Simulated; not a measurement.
# MgCdTe₂, space group P-4m2: a Berry-phase polarisation

Computed with the program's Python interface.

The cells in order, each with its output:

In [1]:
```python
import warnings

import dft as az
from ase import Atoms
import numpy as np
```

In [2]:
```python
FUNCTIONAL = 'LDA'
KMESH = (6, 6, 4)
OCCUPATIONS = 'fixed'

warnings.simplefilter('ignore', az.DeckWarning)
```

In [3]:
```python
atoms = Atoms(
    ['Mg', 'Cd', 'Te', 'Te'],
    scaled_positions=[
        (0.5, 0.5, 0.5),
        (0.0, 0.0, 0.0),
        (0.0, 0.5, 0.25545),
        (0.5, 0.0, 0.74455),
    ],
    cell=[
        (4.613616, 0.0, 0.0),
        (0.0, 4.613616, 0.0),
        (0.0, 0.0, 6.490466),
    ],
    pbc=True,
)
mgcdte2 = az.Crystal.from_ase(atoms)
```

In [4]:
```python
[site.symbol for site in mgcdte2.resolved().sites]
```
Out [4]:
```text
['Mg', 'Cd', 'Te', 'Te']
```

In [5]:
```python
def berry(structure):
    return (
        structure.calculation()
        .functional(FUNCTIONAL)
        .pseudopotentials('paw')
        .kpoints(*KMESH)
        .occupations(OCCUPATIONS)  # whole-number filling, right only where there is a gap
        .polarization(string_points=8)
        .run()
        .polarization()
    )
```

In [6]:
```python
vectors = np.array(mgcdte2.lattice.vectors)
shifted = mgcdte2.move(0, to=np.array(mgcdte2.sites[0].position) + 0.03 * np.linalg.inv(vectors)[1])
before, after = berry(mgcdte2), berry(shifted)
for label, p in (('as typed', before), ('shifted', after)):
    print(label, 'reduced polarisation:', [round(axis.reduced, 4) for axis in p.axes], 'modulo', p.modulus)
# take the change on the nearest branch, then turn it into a dipole per cell
change = np.array([b.reduced - a.reduced for a, b in zip(before.axes, after.axes)])
change -= before.modulus * np.round(change / before.modulus)
dipole = change @ vectors
print('dipole change (e A):', np.round(dipole, 4) + 0.0)
print('column of the Born charge of', mgcdte2.sites[0].symbol, 'for a shift along y:', np.round(dipole / 0.03, 2) + 0.0)
```
```text
as typed reduced polarisation: [12.0, 12.0, 21.0] modulo 2
shifted reduced polarisation: [14.0, 14.0121, 21.0] modulo 2
dipole change (e A): [0.     0.056  0.0002]
column of the Born charge of Mg for a shift along y: [0.   1.87 0.01]
```

The structure comes from a database of computed cells and needn't be a stable or known phase. Polarisation is defined up to a quantum, so only the change along a continuous path has meaning. Run time: 3.8 min on 1 thread of Arm Neoverse V1, with other jobs on the host, peak memory 0.87 GiB.
